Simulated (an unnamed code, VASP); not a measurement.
ZrS: VASP beside the unnamed code

The input INCAR:

```
ALGO = Normal
EDIFF = 1E-7
ENCUT = 520
GGA = PE
ISIF = 2
ISMEAR = -1
LASPH = T
LCHARG = F
LREAL = F
LWAVE = F
NBANDS = 16
NELM = 60
PREC = Accurate
SIGMA = 0.05
```

The input KPOINTS:

```
k-points
0
Gamma
  9 9 9
```

POSCAR

```
ZrS
1.0
    0.0000000000      2.6073820195      2.6073820195
    2.6073820195      0.0000000000      2.6073820195
    2.6073820195      2.6073820195      0.0000000000
Zr S
1 1
Direct
    0.0000000000      0.0000000000      0.0000000000
    0.5000000000      0.5000000000      0.5000000000
```

The input input.yaml:

```yaml
crystal:
  lattice:
    - [0.0, 2.6073820195, 2.6073820195]
    - [2.6073820195, 0.0, 2.6073820195]
    - [2.6073820195, 2.6073820195, 0.0]
  atoms:
    - { symbol: Zr, position: [0.0, 0.0, 0.0] }
    - { symbol: S, position: [0.5, 0.5, 0.5] }
hamiltonian:
  xc: pbe
  pseudopotentials: { kind: paw }
kpoints:
  mp_grid: { grid: [9, 9, 9] }
scf:
  occupations: { method: fermi_dirac, width: 0.05 }
output:
  forces: true
  stress: true
  eigenvalues: true
```

Change from the starting cell: volume scaled by 0.98.

Alike in both runs: task single point; functional PBE; k mesh 9 × 9 × 9; occupations fermi-dirac, width 0.05 eV; no spin polarisation.

|  | VASP | unnamed code |
| --- | --- | --- |
| version | VASP 6.6.1 | unnamed code |
| potentials or method | VASP PAW PBE potentials, release 64 (Zr_sv, S) | unnamed-code PAW |
| plane-wave cutoff (eV) | 520 | 420 |
| valence electrons in the cell | 18 | 18 |

```csv
,VASP,unnamed code,unnamed code less VASP
gap on the k mesh at the Fermi level (eV),none,none,-
pressure (GPa),1.0,1.0,-0.03
```

A gap of «none» marks a metal or a gap that the smearing closes. The functional is the same, so the differences come from potentials, cutoffs and numerics.

Run times:

|  | VASP | unnamed code |
| --- | --- | --- |
| wall time | not given | 2.2 s |
| run on | 1 core | 1 thread |
| processor | Intel Xeon Platinum 8488C (Sapphire Rapids) | Intel Xeon at 2.3 GHz |
| launch command | `mpirun -np 1 vasp_std > vasp.out` | `dft run input.yaml --threads 1 --pin off --max-ram 3584MiB --backend cpu --events-out ev --progress --plain --runs-dir out` |

Each run was timed once on a host shared with other jobs, which can slow it. A run may also have computed things that aren't shown. The unnamed code was a development build.
